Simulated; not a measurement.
The system is SiO2.

```xyz
9
Lattice="5.0605 0.0000 0.0000 -2.5303 4.3825 0.0000 0.0000 0.0000 5.5414" Properties=species:S:1:pos:R:3 pbc="T T T"
Si    2.5303    0.0000    0.0000
Si    1.2651    2.1913    3.6942
Si   -1.2651    2.1913    1.8471
O    -0.9468    3.4683    0.9236
O     0.0000    1.8284    2.7707
O     1.5835    0.9142    4.6178
O     3.4770    0.9142    0.9236
O     2.5303    2.5541    2.7707
O     0.9468    3.4683    4.6178
```

The cell comes from a database or a generator and needn't be the stable form of this composition.

Program: an electronic-structure code. Alike in all runs: task band structure; potentials or basis built-in PAW; no spin polarisation; cell as given.

**Question.** Order these runs on this cell by their band gap on the k mesh, lowest first.
A. level r2SCAN; k mesh 6 × 6 × 5; cutoff (eV) 500; smearing fermi-dirac 0.05 eV; points for each segment of the path 10
B. level HSE06; k mesh 6 × 6 × 4; cutoff (eV) 420; smearing fixed; level hse06; run kind scf
C. level LDA; k mesh 6 × 6 × 5; cutoff (eV) 420; smearing fermi-dirac 0.05 eV; points for each segment of the path 10
D. level PBEsol; k mesh 6 × 6 × 5; cutoff (eV) 420; smearing fermi-dirac 0.05 eV; points for each segment of the path 10
E. level PBE0; k mesh 6 × 6 × 4; cutoff (eV) 420; smearing fixed; level pbe0; run kind scf

**Answer.** C (5.44 eV), D (5.62 eV), A (6.30 eV), B (7.51 eV), E (8.27 eV).

A k mesh can miss the band edges.

Not every run made on this cell is shown here.

Time and hardware: 5 timed runs behind this (inputs of 9 atoms) needed 13 to 86 s of wall time each (median 15 s), on 2 to 4 threads of various AMD EPYC and Arm Neoverse processors, plus one NVIDIA H100 GPU for 2 of the runs. Among them: r2SCAN band structure, 13 s on 4 threads; HSE06 band structure, 86 s on one NVIDIA H100 GPU, with 2 threads. The times give a sense of scale, and aren't a controlled comparison. The hosts were shared, and the program was a development build.
